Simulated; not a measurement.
Input and command of a calculation (plane waves; scalar-relativistic PAW potentials unless the input names others):

```yaml
crystal:
  lattice:
    - [2.798781865, 0.0, 0.0]
    - [-1.3993909325, 2.4238161948, 0.0]
    - [0.0, 0.0, 4.618273]
  atoms:
    - { symbol: Ni, position: [0.0, 0.0, 0.5] }
    - { symbol: O, position: [0.66666667, 0.33333333, 0.706039] }
    - { symbol: O, position: [0.33333333, 0.66666667, 0.293961] }
basis:
  ecutwfc: 420
kpoints:
  mp_grid: { grid: [12, 12, 6] }
hamiltonian:
  xc: pbe
  dispersion: d3bj
scf:
  occupations: { method: gaussian, width: 0.02 }
  n_extra_bands: 1
output:
  forces: true
  eigenvalues: true
  stress: true
```

```bash
dft run input.yaml --threads 1 --pin off --max-ram 2560MiB --backend cpu --events-out ev --progress --plain --runs-dir out
```

Abridged log:
```
Basis set: ecut = 420 eV, 603 PW (Γ), exchange–correlation on 40×40×64 points (8 copies of the dense FFT grid, shifted against one another)
Bands: 16, of which v1, the nominal top of the filled ones, is band 15 counted from 1 (14 counted from 0)
Symmetry: 12 space group operations
k-points: 100 of 864
SCF iter   1: F=—  HF=-6972.207360 eV  |F-HF|=—  |Δ(HF+E_count)|=         —  Δρ=1.10e-2  dr2=2.36e-2  ethr=1.77e-3  ⟨swp⟩=6.3  Hψ=7438  notcnv=0
SCF iter   2: F=—  HF=-6972.228371 eV  |F-HF|=—  |Δ(HF+E_count)|=   2.10e-2  Δρ=3.10e-2  dr2=2.31e-1  ethr=7.88e-5  ⟨swp⟩=3.1  Hψ=3635  notcnv=0
SCF iter   3: F=—  HF=-6972.204855 eV  |F-HF|=—  |Δ(HF+E_count)|=   2.35e-2  Δρ=6.60e-3  dr2=8.91e-3  ethr=7.88e-5  ⟨swp⟩=3.4  Hψ=3099  notcnv=0
SCF iter   4: F=—  HF=-6972.204042 eV  |F-HF|=—  |Δ(HF+E_count)|=   8.13e-4  Δρ=1.25e-3  dr2=1.62e-4  ethr=2.97e-5  ⟨swp⟩=2.0  Hψ=2491  notcnv=0
SCF iter   5: F=—  HF=-6972.204076 eV  |F-HF|=—  |Δ(HF+E_count)|=   3.41e-5  Δρ=7.55e-5  dr2=4.62e-7  ethr=5.41e-7  ⟨swp⟩=2.4  Hψ=2197  notcnv=0
SCF iter   6: F=—  HF=-6972.204112 eV  |F-HF|=—  |Δ(HF+E_count)|=   3.59e-5  Δρ=2.51e-5  dr2=9.20e-8  ethr=3.33e-10  ⟨swp⟩=6.5  Hψ=9003  notcnv=0
SCF iter   7: F=-6972.204112 eV  HF=-6972.204112 eV  |F-HF|=1.47e-9  |Δ(HF+E_count)|=   1.35e-8  Δρ=8.42e-6  dr2=9.62e-9  ethr=3.07e-10  ⟨swp⟩=3.0  Hψ=6873  notcnv=0
SCF 1 converged in 7 iterations: F = -6972.204112 eV  dr2 = 9.62e-9
SCF converged after 7 iterations
Free energy (F): -6972.204112 eV
Harris-Foulkes:  -6972.204112 eV  (|F-HF|=1.47e-9)
Internal energy: -6972.204112 eV  (E = F + TS)
E sigma→0 (E₀):  -6972.204112 eV
Fermi energy:    7.781735 eV
  E_disp       = -0.462268  (pairwise vdW)
--- Forces (eV/Å), atoms counted from 1 ---
  atom   1  Ni     0.00000000     0.00000000     0.00000000
  atom   2  O      0.00000000     0.00000000    -0.02608372
  atom   3  O      0.00000000     0.00000000     0.02608372
--- Stress (GPa, compression-positive) ---
        1.489089       0.000000       0.000000
        0.000000       1.489089       0.000000
        0.000000       0.000000      -1.193166
  P = ⅓ Tr σ = 0.5950 GPa (5.950 kbar)
```

Apart from outputs, the input differs from a reference run on usual settings in scf.n_extra_bands: not typed → 1. The reference, at the same geometry (not necessarily relaxed), gave pressure 0.59 GPa, largest force 0.026 eV/Å, gap on the mesh 0.99 eV. This run converged in 7 SCF iterations (reference: 7) with an energy at zero smearing within 0.01 meV/atom of the reference's, pressure 0.60 GPa, largest force 0.026 eV/Å, gap on the mesh 0.99 eV.

Time: 1.7 s on 1 thread of Intel(R) Xeon(R) 6975P-C (Granite Rapids), on a shared host, peak memory 0.35 GiB.